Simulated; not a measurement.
This run on LaTe needs a look.

Contents of input.yaml:

```yaml
crystal:
  lattice:
    - [0.0, 3.1297908428, 3.1297908428]
    - [3.1297908428, 0.0, 3.1297908428]
    - [3.1297908428, 3.1297908428, 0.0]
  atoms:
    - { symbol: La, position: [0.0, 0.0, 0.0], spin: 1.0 }
    - { symbol: Te, position: [0.5, 0.5, 0.5] }
kpoints:
  mp_grid: { grid: [7, 7, 7] }
scf:
  occupations: { method: fermi_dirac, width: 0.05 }
  lower_state_search: "off"
  conv_thr: 60
  max_iter: 80
hamiltonian:
  xc: r2scan
  dispersion: d3bj
  pseudopotentials: { kind: all_electron, datasets: crystal }
magnetization:
  spin_polarized: true
  initial_magnetization: 1.0
  spin_locking: { lock_magnetization: hard }
output:
  forces: true
  stress: true
  eigenvalues: true
```

Potentials or basis: all-electron PAW datasets made for the crystal.

Run with:

```bash
$ dft run input.yaml --threads 2 --pin off --max-ram 6144MiB --backend cpu --events-out ev --progress --plain --runs-dir out
```

Output:

```text
Error: YAML parse error: error: line 14 column 3: unknown field `conv_thr`, expected one of max_iter, algorithm, n_extra_bands, self_checks, convergence, lower_state_search, omitted_lower_state_checks, lower_solution_reach, mixing, occupations, eigensolver, initial_density, exx
  --> <input>:14:3
   |
12 |   occupations: { method: fermi_dirac, width: 0.05 }
13 |   lower_state_search: "off"
14 |   conv_thr: 60
   |   ^ unknown field `conv_thr`, expected one of max_iter, algorithm, n_extra_bands, self_checks, convergence, lower_state_search, omitted_lower_state_checks, lower_solution_reach, mixing, occupations, eigensolver, initial_density, exx
15 |   max_iter: 80
16 | hamiltonian:
   |
```

**Question.** What happened, and what is wrong with the input?

**Answer.** The input was rejected before any iteration. The input holds a flaw that was put in on purpose: a keyword of another program (scf.conv_thr = 60).

Time and hardware: the r2SCAN+D3(BJ) single point behind this (2 atoms in its input) lasted 0.03 s of wall time on 2 threads of Intel Xeon Platinum 8259CL (Skylake/Cascade Lake). The host was shared, so the time is rough. The program was a development build.
